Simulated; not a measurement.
TiSi (Amm2); total moment held at 1 μB.

```yaml
crystal:
  lattice:
    - [3.79895, 0.00000, 0.00000]
    - [0.00000, 1.80670, 2.13948]
    - [0.00000, -1.80670, 2.13948]
  atoms:
    - { symbol: Ti, position: [0.00000, 0.04484, 0.04484] }
    - { symbol: Si, position: [0.50000, 0.55666, 0.55666] }
```

The source of the geometry is a structure from the Materials Project; atoms and cell stay fixed.

Functional, mesh and filling: PBE, 8×10×10 k mesh, Fermi–Dirac smearing of 0.05 eV. LAPW is all-electron LAPW. Site moments are integrated in spheres about the atoms. Start moments (μB): Ti1 1.

The self-consistent cycle went as follows.

```
iteration  Harris–Foulkes energy less the last (meV)  density residual (eV)  M (μB)  ∫|m| (μB)
        1                                    -94.969                1.4e-01  1.0000     1.0001
        2                                    -33.402                1.3e-01  1.0000     1.0001
        3                                    -42.208                1.2e-01  1.0000     1.0002
        4                                      1.344                2.7e-03  1.0000     1.0005
        5                                      0.065                4.5e-05  1.0000     1.0009
        6                                      0.014                2.0e-06  1.0000     1.0011
        7                                      0.001                6.9e-08  1.0000     1.0011
        8                                      0.000                3.5e-08  1.0000     1.0012
        9                                      0.000                2.9e-09  1.0000     1.0012
```

Site moments (μB): Ti1 0.78, Si2 0.06. Cell moment 1.00 μB.

The runs typed with the search for lower states off end where their start leads. None of this fixes the real material's magnetic order: only patterns that fit the cell were computed, at zero temperature, with a functional that can overstate moments.

Run time: the run behind this (2 atoms in its input) needed 63 s of wall time on one thread of Arm Neoverse V1, with a peak memory of 0.52 GiB. Command: `dft run input.yaml --threads 1 --pin off --max-ram 3072MiB --backend cpu --events-out ev --progress --plain --runs-dir out`. The host was shared, and the program was a development build.
